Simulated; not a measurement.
The system is EuCd2P2.

```
CELL_PARAMETERS angstrom
4.33973 0.00000 0.00000
-2.16986 3.75832 0.00000
0.00000 0.00000 7.13262
ATOMIC_POSITIONS crystal
Eu 0.00000 0.00000 0.00000
Cd 0.33333 0.66667 0.63841
Cd 0.66667 0.33333 0.36159
P 0.33333 0.66667 0.24703
P 0.66667 0.33333 0.75297
```

The cell is a database's computed one.

```yaml
Program: an electronic-structure code
Task: relaxation of cell and atoms
Functional: revPBE
Dispersion: D4
Potentials_or_basis: built-in PAW
Cutoff: "420 eV (not typed: the program's choice for these potentials)"
k_mesh: 7 × 7 × 4
Occupations: fermi-dirac, width 0.05 eV
Spin: collinear spin, ferromagnetic start
Starting_moments: "[7.0, 0.0, 0.0, 0.0, 0.0] μB"
```

At the start: volume 23.27 Å³/atom.

Task: Where does the relaxation end?

Result: It ends after 5 steps and the volume is 22.33 Å³/atom (-4.0 %); space group P-3m1 (No. 164, to 0.05 Å); moment 6.99 μB per cell.

Step by step:
```tsv
step	energy change (eV)	largest force (eV/Å)	volume (Å³)
1	0.0000	0.1535	116.33
2	-0.0362	0.0786	110.24
3	-0.0403	0.0101	111.79
4	-0.0404	0.0025	111.64
5	-0.0387	0.0026	111.64
```

Final structure:
```
CELL_PARAMETERS angstrom
4.30332 0.00000 0.00000
-2.15166 3.72678 0.00000
0.00000 0.00000 6.96124
ATOMIC_POSITIONS crystal
Eu 0.00000 0.00000 0.00000
Cd 0.33333 0.66667 0.63866
Cd 0.66667 0.33333 0.36134
P 0.33333 0.66667 0.24048
P 0.66667 0.33333 0.75952
```

Caveat: the plane-wave basis is chosen anew once the cell has moved, so the energies of steps on either side of that aren't comparable; a cell with one magnetic atom can't hold antiferromagnetic order, which such compounds often take; without U or exact exchange the f levels are misplaced, which can close gaps and shift moments and volumes; the PAW data sets come from PBE, with cores solved anew for the run's functional, which leaves a small shift of forces and pressure.

Run time: the revPBE+D4 cell relaxation behind this (5 atoms in its input) took 13 s on 2 threads of AMD EPYC 9R45 (Zen 5), with a peak memory of 0.63 GiB. Launch command: `dft run input.yaml --threads 2 --pin off --max-ram 5632MiB --backend cpu --events-out ev --progress --plain --runs-dir out`. The host was shared, and the program was a development build.
